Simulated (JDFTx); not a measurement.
Set up this calculation in JDFTx 1.7.0 (patched build), as the native input.

- Task: band structure
- Functional: r2SCAN
- Potentials or basis: SG15-PBE-1.2
- Cutoff: 1088 eV
- Density cutoff: 8708 eV
- k mesh: 8 × 8 × 8
- Occupations: fermi-dirac, width 0.05 eV
- Spin: no spin polarisation
- Band ratio of the Davidson solver: 1.3
- Bands: 14
- Density cutoff over wavefunction cutoff: 8
- Max SCF steps: 30
- SCF threshold on the energy: 1e-06 Ha
- Solver of the electrons: minimize
- Further solve for the empty bands: no
- Start: density of an earlier self-consistent run, held fixed
- Path: G-X-W-K-G-L-U-W-L-K-U-X

Crystal: AlAs.

```xyz
2
Lattice="0.0000 2.8304 2.8304 2.8304 0.0000 2.8304 2.8304 2.8304 0.0000" Properties=species:S:1:pos:R:3 pbc="T T T"
As    4.2456    4.2456    4.2456
Al    0.0000    0.0000    0.0000
```

The input as run:

bands.in

```
lattice Face-Centered Cubic 10.6973616463
coords-type Lattice
ion As     0.7500000000     0.7500000000     0.7500000000 1
ion Al     0.0000000000     0.0000000000     0.0000000000 1

ion-species pseudo/As.upf
ion-species pseudo/Al.upf
elec-cutoff 40 320
elec-ex-corr mgga-x-r2scan mgga-c-r2scan
elec-smearing Fermi 0.0018374661
elec-n-bands 14
electronic-minimize nIterations 30 energyDiffThreshold 1e-06
davidson-band-ratio 1.3
forces-output-coords Cartesian
include path.kpoints
symmetries none
fix-electron-density run.$VAR

dump-name bands.$VAR
dump End Ecomponents EigStats BandEigs Kpoints Forces
```

path.kpoints

```
kpoint +0.0000000000 +0.0000000000 +0.0000000000 0.020000000000
kpoint +0.0714285714 +0.0000000000 +0.0714285714 0.020000000000
kpoint +0.1428571429 +0.0000000000 +0.1428571429 0.020000000000
kpoint +0.2142857143 +0.0000000000 +0.2142857143 0.020000000000
kpoint +0.2857142857 +0.0000000000 +0.2857142857 0.020000000000
kpoint +0.3571428571 +0.0000000000 +0.3571428571 0.020000000000
kpoint +0.4285714286 +0.0000000000 +0.4285714286 0.020000000000
kpoint +0.5000000000 +0.0000000000 +0.5000000000 0.020000000000
kpoint +0.5000000000 +0.0833333333 +0.5833333333 0.020000000000
kpoint +0.5000000000 +0.1666666667 +0.6666666667 0.020000000000
kpoint +0.5000000000 +0.2500000000 +0.7500000000 0.020000000000
kpoint +0.4375000000 +0.3125000000 +0.7500000000 0.020000000000
kpoint +0.3750000000 +0.3750000000 +0.7500000000 0.020000000000
kpoint +0.3281250000 +0.3281250000 +0.6562500000 0.020000000000
kpoint +0.2812500000 +0.2812500000 +0.5625000000 0.020000000000
kpoint +0.2343750000 +0.2343750000 +0.4687500000 0.020000000000
kpoint +0.1875000000 +0.1875000000 +0.3750000000 0.020000000000
kpoint +0.1406250000 +0.1406250000 +0.2812500000 0.020000000000
kpoint +0.0937500000 +0.0937500000 +0.1875000000 0.020000000000
kpoint +0.0468750000 +0.0468750000 +0.0937500000 0.020000000000
kpoint +0.0000000000 +0.0000000000 +0.0000000000 0.020000000000
kpoint +0.0833333333 +0.0833333333 +0.0833333333 0.020000000000
kpoint +0.1666666667 +0.1666666667 +0.1666666667 0.020000000000
kpoint +0.2500000000 +0.2500000000 +0.2500000000 0.020000000000
kpoint +0.3333333333 +0.3333333333 +0.3333333333 0.020000000000
kpoint +0.4166666667 +0.4166666667 +0.4166666667 0.020000000000
kpoint +0.5000000000 +0.5000000000 +0.5000000000 0.020000000000
kpoint +0.5250000000 +0.4500000000 +0.5250000000 0.020000000000
kpoint +0.5500000000 +0.4000000000 +0.5500000000 0.020000000000
kpoint +0.5750000000 +0.3500000000 +0.5750000000 0.020000000000
kpoint +0.6000000000 +0.3000000000 +0.6000000000 0.020000000000
kpoint +0.6250000000 +0.2500000000 +0.6250000000 0.020000000000
kpoint +0.5625000000 +0.2500000000 +0.6875000000 0.020000000000
kpoint +0.5000000000 +0.2500000000 +0.7500000000 0.020000000000
kpoint +0.5000000000 +0.2916666667 +0.7083333333 0.020000000000
kpoint +0.5000000000 +0.3333333333 +0.6666666667 0.020000000000
kpoint +0.5000000000 +0.3750000000 +0.6250000000 0.020000000000
kpoint +0.5000000000 +0.4166666667 +0.5833333333 0.020000000000
kpoint +0.5000000000 +0.4583333333 +0.5416666667 0.020000000000
kpoint +0.5000000000 +0.5000000000 +0.5000000000 0.020000000000
kpoint +0.4791666667 +0.4791666667 +0.5416666667 0.020000000000
kpoint +0.4583333333 +0.4583333333 +0.5833333333 0.020000000000
kpoint +0.4375000000 +0.4375000000 +0.6250000000 0.020000000000
kpoint +0.4166666667 +0.4166666667 +0.6666666667 0.020000000000
kpoint +0.3958333333 +0.3958333333 +0.7083333333 0.020000000000
kpoint +0.3750000000 +0.3750000000 +0.7500000000 0.020000000000
kpoint +0.6250000000 +0.2500000000 +0.6250000000 0.020000000000
kpoint +0.5833333333 +0.1666666667 +0.5833333333 0.020000000000
kpoint +0.5416666667 +0.0833333333 +0.5416666667 0.020000000000
kpoint +0.5000000000 +0.0000000000 +0.5000000000 0.020000000000
```

Potentials or basis: SG15-PBE-1.2.

The run is started by

```bash
$ jdftx -c 1 -i bands.in -o bands.out
```

Results of the run:

The band gap along the path is 1.70 eV, indirect (least direct gap 2.51 eV).

Wall time 2.3 min on 1 thread of Arm Neoverse V2 (shared host), peak memory 0.11 GiB.
